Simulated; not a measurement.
## YIn3: levels along high-symmetry lines

```
Y In
1.0
     4.60000    0.00000    0.00000
     0.00000    4.60000    0.00000
     0.00000    0.00000    4.60000
Y In
1 3
Cartesian
  0.0000 0.0000 0.0000
  0.0000 2.3000 2.3000
  2.3000 0.0000 2.3000
  2.3000 2.3000 0.0000
```

Atoms are numbered in the order listed.

The conventional cell has a = 4.600 Å, b = 4.600 Å, c = 4.600 Å, α = 90.00°, β = 90.00°, γ = 90.00°. Y (atom 1) has 12 In at 3.25 Å as nearest neighbours. Around In (atom 2) lie 4 Y at 3.25 Å and 8 In at 3.25 Å.

The cell is COD entry 1539399, as deposited and not checked against the literature; nothing was relaxed.

Spin–orbit coupling is left out, though it moves levels of the heavy atoms by tenths of an eV or more.

Theory: DFT, PBEsol, all-electron LAPW, scalar-relativistic.

Settings: a Γ-centred 8×8×8 k mesh, Fermi–Dirac smearing of 0.08 eV, basis error target 1 meV/atom, no spin polarisation.

Points in fractions of the reciprocal vectors of this cell: Γ (0, 0, 0), X (0, 0.5, 0), M (0.5, 0.5, 0), R (0.5, 0.5, 0.5). The path runs Γ–X–M–Γ–R–X–R–M. Energies are in eV from the Fermi level; (×n) counts levels within 4 meV of each other, which need not be degenerate by symmetry.

Q: Is there a gap?

A: none: bands cross the Fermi level, a metal.

Q: List the levels between -5 and 3.5 eV at the symmetry points.

A: 
Γ: -2.85 (×2), -1.58 (×3), 2.06 (×3), 2.74
X: -1.45 (×2), -1.43, -1.02, 1.44 (×2), 1.69, 2.11, 2.44
M: -3.75, -0.38 (×2), 1.23, 1.90, 2.35, 2.52, 2.71 (×2)
R: -4.96 (×3), -3.73, -2.39 (×3), 1.90, 2.97 (×2)

The run behind this (4 atoms in its input) took 65 s on one thread of Arm Neoverse V2, with a peak memory of 0.48 GiB. The command was `dft run input.yaml --threads 1 --pin off --max-ram 4096MiB --backend cpu --events-out ev --progress --plain --runs-dir out`. The host was shared, so the time is rough. The program was a development build.
